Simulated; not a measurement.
# ZrN (Fm-3m): further runs

One crystal, ZrN, is run at these levels: RPBE, revPBE, BLYP, PBEsol; tasks: band structure.

Program: an electronic-structure code. These are calculated values, not measurements. Logs are shortened: lines on timing, memory, paths and dates and some standing lists are left out, and cuts for length are marked.

**1. The structure**

Symmetry: Fm-3m, No. 225, cubic system. Conventional cell: a = 4.600 Å, b = 4.600 Å, c = 4.600 Å, α = 90.00°, β = 90.00°, γ = 90.00°. Zr (site symmetry m-3m) has 6 N at 2.30 Å as nearest neighbours. N (site symmetry m-3m) is surrounded by 6 Zr at 2.30 Å.

**2. Band structure, RPBE**

Contents of input.yaml:

```yaml
crystal:
  lattice:
    - [0.0, 2.3, 2.3]
    - [2.3, 0.0, 2.3]
    - [2.3, 2.3, 0.0]
  atoms:
    - { symbol: Zr, position: [0.5, 0.5, 0.5] }
    - { symbol: "N", position: [0.0, 0.0, 0.0] }
kpoints:
  mp_grid: { grid: [10, 10, 10] }
  band_path:
    path:
      - [0.0, 0.0, 0.0]
      - [0.5, 0.0, 0.5]
      - [0.5, 0.25, 0.75]
      - [0.375, 0.375, 0.75]
      - [0.0, 0.0, 0.0]
      - [0.5, 0.5, 0.5]
      - [0.625, 0.25, 0.625]
      - [0.5, 0.25, 0.75]
    npoints: 12
scf:
  occupations: { method: fermi_dirac, width: 0.05 }
hamiltonian:
  xc: rpbe
  pseudopotentials: { kind: all_electron, lapw: { basis_error: 0.001 } }
output:
  forces: true
  stress: true
  eigenvalues: true
```

Potentials or basis: all-electron LAPW, scalar-relativistic.

The run is started by

```
$ dft run input.yaml --threads 1 --pin off --max-ram 3072MiB --backend cpu --events-out ev --progress --plain --runs-dir out
```

The program printed:

```text
Warning: RAYON_NUM_THREADS=1 ignored (pool sized by the plan → 1); use --threads N
LAPW: plane waves up to 8.590 Å⁻¹, error target 1.0e-3 eV per atom; small_component_spin mean_spin; N in spheres of 1.055 Å, 7 of its electrons in bands, Dirac shells []; Zr in spheres of 1.245 Å, 30 of its electrons in bands, Dirac shells [] (how accurate: hamiltonian.pseudopotentials.lapw.basis_error, Limitations)
Engine: dft, aarch64-unknown-linux-gnu
Pseudopotentials: kind: all_electron
Pseudopotential: Zr, LAPW, valence charge 30, lapw/all_electron/scalar/gaussian/Zr, Koelling and Harmon's equation, gaussian nucleus
Pseudopotential: N, LAPW, valence charge 7, lapw/all_electron/scalar/gaussian/N, Koelling and Harmon's equation, gaussian nucleus
Functional definition: RPBE
  parameter kappa = 0.804
  parameter beta = 0.06672455060314922
  exchange = rpbe_x(kappa = kappa, mu = beta*pi^2/3)
  correlation = pbe_c(beta = beta)
Crystal: 2 atoms, lattice volume = 24.334 Å³
Basis set: ecut = 281.0999915610591 eV, 259 PW (Γ), exchange–correlation at level 2
Bands: 23, of which v1, the nominal top of the filled ones, is band 19 counted from 1 (18 counted from 0)
Symmetry: 48 space group operations
Space group: Fm-3m (ITA 225), of the structure as read, at distance tolerance 2.9e-5 Å
k-points: 47 of 1000
Non-local potential: Zr, projectors of the file, none
Non-local potential: N, projectors of the file, none
Initial density: superposition of atomic densities (chi_scale 0.1, normalization cell, long waves kept (reshape's long-wave potential 0.00 eV rms))
Initial wavefunctions: plane waves of lowest kinetic energy (no species holds an atomic orbital)
Functional: x = rpbe, c = pbe(β = 0.06672455060314922)
iter 1 solved again at ethr=1.19e-2 eV; its pass at ethr=1.00e-1 eV (dr2=4.40e0 eV) is discarded
SCF iter   1: F=—  HF=-99430.927030 eV  |F-HF|=—  |Δ(HF+E_count)|=         —  Δρ=1.16e-1  dr2=4.40e0  ethr=1.19e-2  ⟨swp⟩=2.0  Hψ=7201  notcnv=0
preconditioner: auto → Kerker (q_TF=auto, 2.926 Å⁻¹)  [metal: Δε(μ)=0.127 eV  Ē_g=19.413 eV  σ=0.050 eV  W_gap=0.49  n_scr=14 (ndim 8)  ℏωp=29.2 eV  f_vac=0.000  D(μ)=0.44/eV (n_scr^D=0)]
iter 2 solved again at ethr=1.52e-4 eV; its pass at ethr=1.19e-2 eV (dr2=5.63e-2 eV) is discarded
SCF iter   2: F=—  HF=-99428.985966 eV  |F-HF|=—  |Δ(HF+E_count)|=    1.94e0  Δρ=1.79e-2  dr2=5.61e-2  ethr=1.52e-4  ⟨swp⟩=2.1  Hψ=5402  notcnv=0
SCF iter   3: F=—  HF=-99428.953300 eV  |F-HF|=—  |Δ(HF+E_count)|=   3.27e-2  Δρ=3.12e-2  dr2=3.55e-1  ethr=1.52e-4  ⟨swp⟩=3.0  Hψ=3645  notcnv=0
SCF iter   4: F=—  HF=-99428.937976 eV  |F-HF|=—  |Δ(HF+E_count)|=         —  Δρ=7.99e-3  dr2=1.10e-2  ethr=1.52e-4  ⟨swp⟩=2.9  Hψ=3566  notcnv=0
the basis was enlarged: its passes take 160.6 KiB over the memory plan, 1 of 1 planned eigensolver slots
SCF iter   5: F=—  HF=-99428.928312 eV  |F-HF|=—  |Δ(HF+E_count)|=   9.66e-3  Δρ=2.11e-3  dr2=1.39e-3  ethr=2.96e-5  ⟨swp⟩=2.9  Hψ=3547  notcnv=0
SCF iter   6: F=—  HF=-99428.927676 eV  |F-HF|=—  |Δ(HF+E_count)|=   6.36e-4  Δρ=1.86e-3  dr2=1.30e-3  ethr=3.77e-6  ⟨swp⟩=2.0  Hψ=3267  notcnv=0
SCF iter   7: F=—  HF=-99428.927349 eV  |F-HF|=—  |Δ(HF+E_count)|=   3.28e-4  Δρ=2.57e-4  dr2=2.07e-5  ethr=3.53e-6  ⟨swp⟩=2.0  Hψ=3267  notcnv=0
SCF iter   8: F=—  HF=-99428.927340 eV  |F-HF|=—  |Δ(HF+E_count)|=   8.35e-6  Δρ=7.53e-5  dr2=1.91e-6  ethr=5.59e-8  ⟨swp⟩=2.0  Hψ=3267  notcnv=0
SCF iter   9: F=—  HF=-99428.927340 eV  |F-HF|=—  |Δ(HF+E_count)|=   5.49e-7  Δρ=1.73e-5  dr2=8.73e-8  ethr=5.16e-9  ⟨swp⟩=2.1  Hψ=3277  notcnv=0
SCF iter  10: F=-99428.927340 eV  HF=-99428.927340 eV  |F-HF|=7.13e-10  |Δ(HF+E_count)|=   1.00e-8  Δρ=3.95e-6  dr2=4.05e-9  ethr=2.36e-10  ⟨swp⟩=2.1  Hψ=3271  notcnv=0
SCF 1 converged in 10 iterations: F = -99428.927340 eV  dr2 = 4.05e-9
NSCF: frozen V_eff on 85 k-points
SCF converged after 10 iterations
Free energy (F): -99428.927340 eV
Harris-Foulkes:  -99428.927340 eV  (|F-HF|=7.13e-10)
Internal energy: -99428.920921 eV  (E = F + TS)
E sigma→0 (E₀):  -99428.924131 eV
Entropy (-TS):   -0.006418 eV (-3.209 meV/atom)
Fermi energy:    19.376423 eV
--- Per-component energies (eV) ---
  E_band       = -4735.329583
  E_kinetic    = 102649.317685
  E_xc         = -3308.622473
  E_electrostatic = -198769.616134  (all electrons and nuclei)
  E_smearing   = -0.006418  (= −TS)
  E_closure    = 0.000000  (closes the sum)
  E_atoms      = -99410.712618  (free atoms, spherical and without spin; not in F)
  Σ components = -99428.927340   (vs F -99428.927340, Δ=0.00e0)
  Basis errors (estimates in eV, not in F): energy 3.8e-4 per atom: plane waves 3.4e-4 (1.9e-4 summed), levels above the bands 4.4e-27, relativity 4.4e-8, radial functions 4.1e-5, core shells 4.8e-14; eigenvalues (radial functions only) 1.2e-6; not estimated: angular momenta, meshes, grids; target (lapw.basis_error) 1.0e-3; muffin-tin radii N 1.055 Å, Zr 1.245 Å
--- Forces (eV/Å), atoms counted from 1 ---
  atom   1  Zr     0.00000000     0.00000000     0.00000000
  atom   2  N     -0.00000000    -0.00000000     0.00000000
  max |Σ_I F_I| component: 6.57e-31 eV/Å
--- Stress (GPa, compression-positive) ---
        2.986147       0.000000       0.000000
        0.000000       2.986147       0.000000
        0.000000       0.000000       2.986147
  P = ⅓ Tr σ = 2.9861 GPa (29.861 kbar)
--- Band table (eV; the first three rows and the last of 47) ---
  k-point 0: bands = ["-380.2635", "-358.5514", "-293.0281", "-293.0281", "-293.0281", "-150.1264", "-150.1264", "-150.1231", "-150.1231", "-150.1231", "-30.3107", "-7.9451", "-7.9451", "-7.9451", "3.0191", "16.6787", "16.6787", "16.6787", "18.9517", "18.9517", "18.9517", "20.8967", "20.8967"]
  k-point 1: bands = ["-380.2635", "-358.5514", "-293.0281", "-293.0281", "-293.0281", "-150.1264", "-150.1264", "-150.1231", "-150.1231", "-150.1231", "-30.2980", "-8.0632", "-7.9539", "-7.9539", "3.2137", "15.8954", "16.1499", "16.1499", "19.2056", "19.2382", "19.2382", "21.5931", "21.5931"]
  k-point 2: bands = ["-380.2635", "-358.5514", "-293.0281", "-293.0281", "-293.0281", "-150.1264", "-150.1264", "-150.1231", "-150.1231", "-150.1231", "-30.2646", "-8.3589", "-7.9767", "-7.9767", "3.7239", "14.4520", "15.2071", "15.2071", "19.6488", "19.9417", "19.9417", "23.1225", "23.1225"]
  k-point 46: bands = ["-380.2635", "-358.5514", "-293.0281", "-293.0281", "-293.0281", "-150.1264", "-150.1264", "-150.1231", "-150.1231", "-150.1231", "-30.1323", "-8.6492", "-8.4811", "-8.3426", "4.0668", "14.1158", "14.5894", "14.6662", "19.3342", "21.3593", "23.7997", "23.8016", "25.0870"]
```

Run time: 15 s. Hardware: 1 thread of Arm Neoverse V2, shared host; peak memory 0.28 GiB.

Results:

| Item | Value |
| --- | --- |
| Free energy | -99428.9273 eV |
| Pressure | 3.0 GPa |
| Band gap along the path | none (metal or under the smearing width) |

Levels at the corners of the path, in eV from the Fermi level:
| point | band 17 | band 18 | band 19 | band 20 | band 21 | band 22 |
| --- | --- | --- | --- | --- | --- | --- |
| Γ | -2.70 | -2.70 | -0.42 | -0.42 | -0.42 | 1.52 |
| X | -3.47 | -3.21 | -3.21 | 3.28 | 4.42 | 4.42 |
| W | -4.78 | -4.78 | 0.97 | 0.97 | 4.43 | 4.47 |
| K | -4.79 | -4.48 | -0.74 | 3.32 | 3.58 | 5.01 |
| Γ | -2.70 | -2.70 | -0.42 | -0.42 | -0.42 | 1.52 |
| L | -5.69 | -5.69 | 2.94 | 3.00 | 3.00 | 4.66 |
| U | -4.79 | -4.48 | -0.74 | 3.32 | 3.58 | 5.01 |
| W | -4.78 | -4.78 | 0.97 | 0.97 | 4.43 | 4.47 |

**3. Band structure, revPBE**

input.yaml, as its differences from that of step 2:

```diff
@@ -24,3 +24,3 @@
 hamiltonian:
-  xc: rpbe
+  xc: revpbe
   pseudopotentials: { kind: all_electron, lapw: { basis_error: 0.001 } }
```

Potentials or basis: all-electron LAPW, scalar-relativistic.

The run is started by

```
$ dft run input.yaml --threads 1 --pin off --max-ram 3072MiB --backend cpu --events-out ev --progress --plain --runs-dir out
```

The program printed:

```text
Warning: RAYON_NUM_THREADS=1 ignored (pool sized by the plan → 1); use --threads N
LAPW: plane waves up to 8.589 Å⁻¹, error target 1.0e-3 eV per atom; small_component_spin mean_spin; N in spheres of 1.055 Å, 7 of its electrons in bands, Dirac shells []; Zr in spheres of 1.245 Å, 30 of its electrons in bands, Dirac shells [] (how accurate: hamiltonian.pseudopotentials.lapw.basis_error, Limitations)
Engine: dft, aarch64-unknown-linux-gnu
Pseudopotentials: kind: all_electron
Pseudopotential: Zr, LAPW, valence charge 30, lapw/all_electron/scalar/gaussian/Zr, Koelling and Harmon's equation, gaussian nucleus
Pseudopotential: N, LAPW, valence charge 7, lapw/all_electron/scalar/gaussian/N, Koelling and Harmon's equation, gaussian nucleus
Functional definition: revPBE
  parameter kappa = 1.245
  parameter beta = 0.06672455060314922
  exchange = pbe_x(kappa = kappa, mu = beta*pi^2/3)
  correlation = pbe_c(beta = beta)
Crystal: 2 atoms, lattice volume = 24.334 Å³
Basis set: ecut = 281.03697774045264 eV, 259 PW (Γ), exchange–correlation at level 2
Bands: 23, of which v1, the nominal top of the filled ones, is band 19 counted from 1 (18 counted from 0)
Symmetry: 48 space group operations
Space group: Fm-3m (ITA 225), of the structure as read, at distance tolerance 2.9e-5 Å
k-points: 47 of 1000
Non-local potential: Zr, projectors of the file, none
Non-local potential: N, projectors of the file, none
Initial density: superposition of atomic densities (chi_scale 0.1, normalization cell, long waves kept (reshape's long-wave potential 0.00 eV rms))
Initial wavefunctions: plane waves of lowest kinetic energy (no species holds an atomic orbital)
Functional: x = revpbe(κ = 1.245, μ = 0.2195149727645171), c = pbe(β = 0.06672455060314922)
iter 1 solved again at ethr=1.17e-2 eV; its pass at ethr=1.00e-1 eV (dr2=4.33e0 eV) is discarded
SCF iter   1: F=—  HF=-99428.542730 eV  |F-HF|=—  |Δ(HF+E_count)|=         —  Δρ=1.15e-1  dr2=4.33e0  ethr=1.17e-2  ⟨swp⟩=2.0  Hψ=7202  notcnv=0
preconditioner: auto → Kerker (q_TF=auto, 2.926 Å⁻¹)  [metal: Δε(μ)=0.124 eV  Ē_g=19.401 eV  σ=0.050 eV  W_gap=0.48  n_scr=14 (ndim 8)  ℏωp=29.2 eV  f_vac=0.000  D(μ)=0.44/eV (n_scr^D=0)]
iter 2 solved again at ethr=1.44e-4 eV; its pass at ethr=1.17e-2 eV (dr2=5.33e-2 eV) is discarded
SCF iter   2: F=—  HF=-99426.645628 eV  |F-HF|=—  |Δ(HF+E_count)|=    1.90e0  Δρ=1.77e-2  dr2=5.31e-2  ethr=1.44e-4  ⟨swp⟩=2.1  Hψ=5401  notcnv=0
SCF iter   3: F=—  HF=-99426.606147 eV  |F-HF|=—  |Δ(HF+E_count)|=   3.95e-2  Δρ=3.10e-2  dr2=3.50e-1  ethr=1.44e-4  ⟨swp⟩=3.0  Hψ=3644  notcnv=0
SCF iter   4: F=—  HF=-99426.587338 eV  |F-HF|=—  |Δ(HF+E_count)|=         —  Δρ=7.98e-3  dr2=1.10e-2  ethr=1.44e-4  ⟨swp⟩=2.9  Hψ=3576  notcnv=0
the basis was enlarged: its passes take 160.9 KiB over the memory plan, 1 of 1 planned eigensolver slots
SCF iter   5: F=—  HF=-99426.577400 eV  |F-HF|=—  |Δ(HF+E_count)|=   9.94e-3  Δρ=2.08e-3  dr2=1.35e-3  ethr=2.98e-5  ⟨swp⟩=2.9  Hψ=3540  notcnv=0
SCF iter   6: F=—  HF=-99426.576744 eV  |F-HF|=—  |Δ(HF+E_count)|=   6.56e-4  Δρ=1.84e-3  dr2=1.28e-3  ethr=3.64e-6  ⟨swp⟩=2.0  Hψ=3267  notcnv=0
SCF iter   7: F=—  HF=-99426.576417 eV  |F-HF|=—  |Δ(HF+E_count)|=   3.27e-4  Δρ=2.58e-4  dr2=2.12e-5  ethr=3.46e-6  ⟨swp⟩=2.0  Hψ=3267  notcnv=0
SCF iter   8: F=—  HF=-99426.576408 eV  |F-HF|=—  |Δ(HF+E_count)|=   8.49e-6  Δρ=7.63e-5  dr2=1.97e-6  ethr=5.74e-8  ⟨swp⟩=2.0  Hψ=3267  notcnv=0
SCF iter   9: F=—  HF=-99426.576408 eV  |F-HF|=—  |Δ(HF+E_count)|=   5.80e-7  Δρ=1.76e-5  dr2=8.95e-8  ethr=5.32e-9  ⟨swp⟩=2.1  Hψ=3276  notcnv=0
SCF iter  10: F=-99426.576408 eV  HF=-99426.576408 eV  |F-HF|=6.98e-10  |Δ(HF+E_count)|=   1.11e-8  Δρ=3.98e-6  dr2=4.07e-9  ethr=2.42e-10  ⟨swp⟩=2.0  Hψ=3268  notcnv=0
SCF 1 converged in 10 iterations: F = -99426.576408 eV  dr2 = 4.07e-9
NSCF: frozen V_eff on 85 k-points
SCF converged after 10 iterations
Free energy (F): -99426.576408 eV
Harris-Foulkes:  -99426.576408 eV  (|F-HF|=6.98e-10)
Internal energy: -99426.570002 eV  (E = F + TS)
E sigma→0 (E₀):  -99426.573205 eV
Entropy (-TS):   -0.006406 eV (-3.203 meV/atom)
Fermi energy:    19.346451 eV
--- Per-component energies (eV) ---
  E_band       = -4735.713240
  E_kinetic    = 102646.264884
  E_xc         = -3306.178010
  E_electrostatic = -198766.656876  (all electrons and nuclei)
  E_smearing   = -0.006406  (= −TS)
  E_closure    = 0.000000  (closes the sum)
  E_atoms      = -99408.198071  (free atoms, spherical and without spin; not in F)
  Σ components = -99426.576408   (vs F -99426.576408, Δ=0.00e0)
  Basis errors (estimates in eV, not in F): energy 3.7e-4 per atom: plane waves 3.4e-4 (1.9e-4 summed), levels above the bands 4.3e-27, relativity 3.9e-8, radial functions 3.6e-5, core shells 2.9e-14; eigenvalues (radial functions only) 1.2e-6; not estimated: angular momenta, meshes, grids; target (lapw.basis_error) 1.0e-3; muffin-tin radii N 1.055 Å, Zr 1.245 Å
--- Forces (eV/Å), atoms counted from 1 ---
  atom   1  Zr    -0.00000000     0.00000000     0.00000000
  atom   2  N     -0.00000000    -0.00000000    -0.00000000
  max |Σ_I F_I| component: 2.19e-30 eV/Å
--- Stress (GPa, compression-positive) ---
        1.941650       0.000000       0.000000
        0.000000       1.941650      -0.000000
        0.000000      -0.000000       1.941650
  P = ⅓ Tr σ = 1.9416 GPa (19.416 kbar)
--- Band table (eV; the first three rows and the last of 47) ---
  k-point 0: bands = ["-380.2377", "-358.4519", "-293.0353", "-293.0353", "-293.0353", "-150.1518", "-150.1518", "-150.1485", "-150.1485", "-150.1485", "-30.3268", "-7.9610", "-7.9610", "-7.9610", "3.0092", "16.6525", "16.6525", "16.6525", "18.9206", "18.9206", "18.9206", "20.8685", "20.8685"]
  k-point 1: bands = ["-380.2377", "-358.4519", "-293.0353", "-293.0353", "-293.0353", "-150.1518", "-150.1518", "-150.1485", "-150.1485", "-150.1485", "-30.3141", "-8.0793", "-7.9699", "-7.9699", "3.2042", "15.8686", "16.1233", "16.1233", "19.1751", "19.2074", "19.2074", "21.5651", "21.5651"]
  k-point 2: bands = ["-380.2377", "-358.4519", "-293.0353", "-293.0353", "-293.0353", "-150.1518", "-150.1518", "-150.1485", "-150.1485", "-150.1485", "-30.2807", "-8.3755", "-7.9928", "-7.9928", "3.7157", "14.4247", "15.1801", "15.1801", "19.6189", "19.9115", "19.9115", "23.0949", "23.0949"]
  k-point 46: bands = ["-380.2377", "-358.4519", "-293.0353", "-293.0353", "-293.0353", "-150.1518", "-150.1518", "-150.1485", "-150.1485", "-150.1485", "-30.1482", "-8.6666", "-8.4982", "-8.3593", "4.0606", "14.0882", "14.5636", "14.6394", "19.3046", "21.3303", "23.7768", "23.7771", "25.0606"]
```

Wall time 15 s (1 thread of Arm Neoverse V2, shared host); peak memory 0.29 GiB.

What came out:

| Quantity | Value |
| --- | --- |
| Free energy | -99426.5764 eV |
| Pressure | 1.9 GPa |
| Band gap along the path | none (metal or under the smearing width) |

Levels at the corners of the path, in eV from the Fermi level:
| point | band 15 | band 16 | band 17 | band 18 | band 19 | band 20 | band 21 | band 22 | band 23 |
| --- | --- | --- | --- | --- | --- | --- | --- | --- | --- |
| Γ | -16.34 | -2.69 | -2.69 | -2.69 | -0.43 | -0.43 | -0.43 | 1.52 | 1.52 |
| X | -15.80 | -4.62 | -3.47 | -3.21 | -3.21 | 3.28 | 4.42 | 4.42 | 4.79 |
| W | -15.23 | -5.44 | -4.78 | -4.78 | 0.97 | 0.97 | 4.43 | 4.48 | 5.80 |
| K | -15.26 | -5.52 | -4.79 | -4.48 | -0.74 | 3.32 | 3.58 | 5.02 | 5.62 |
| Γ | -16.34 | -2.69 | -2.69 | -2.69 | -0.43 | -0.43 | -0.43 | 1.52 | 1.52 |
| L | -14.20 | -7.65 | -5.69 | -5.69 | 2.94 | 3.00 | 3.00 | 4.66 | 7.57 |
| U | -15.26 | -5.52 | -4.79 | -4.48 | -0.74 | 3.32 | 3.58 | 5.02 | 5.62 |
| W | -15.23 | -5.44 | -4.78 | -4.78 | 0.97 | 0.97 | 4.43 | 4.48 | 5.80 |

**4. Band structure, BLYP**

input.yaml, as its differences from that of step 3:

```diff
@@ -24,3 +24,3 @@
 hamiltonian:
-  xc: revpbe
+  xc: blyp
   pseudopotentials: { kind: all_electron, lapw: { basis_error: 0.001 } }
```

The run is started by

```
$ dft run input.yaml --threads 1 --pin off --max-ram 3072MiB --backend cpu --events-out ev --progress --plain --runs-dir out
```

Run time: 14 s. Hardware: 1 thread of Arm Neoverse V2, shared host; peak memory 0.29 GiB.

The run converged. Its results:

| Item | Value |
| --- | --- |
| Free energy | -99434.7654 eV |
| Pressure | 7.5 GPa |
| Band gap along the path | none (metal or under the smearing width) |

Levels at the corners of the path, in eV from the Fermi level:
| point | band 17 | band 18 | band 19 | band 20 | band 21 | band 22 |
| --- | --- | --- | --- | --- | --- | --- |
| Γ | -2.74 | -2.74 | -0.45 | -0.45 | -0.45 | 1.49 |
| X | -3.36 | -3.23 | -3.23 | 3.20 | 4.26 | 4.26 |
| W | -4.72 | -4.72 | 0.95 | 0.95 | 4.27 | 4.42 |
| K | -4.73 | -4.50 | -0.71 | 3.24 | 3.46 | 4.96 |
| Γ | -2.74 | -2.74 | -0.45 | -0.45 | -0.45 | 1.49 |
| L | -5.70 | -5.70 | 2.86 | 2.89 | 2.89 | 5.02 |
| U | -4.73 | -4.50 | -0.71 | 3.24 | 3.46 | 4.96 |
| W | -4.72 | -4.72 | 0.95 | 0.95 | 4.27 | 4.42 |

[end of part 1 of 2]
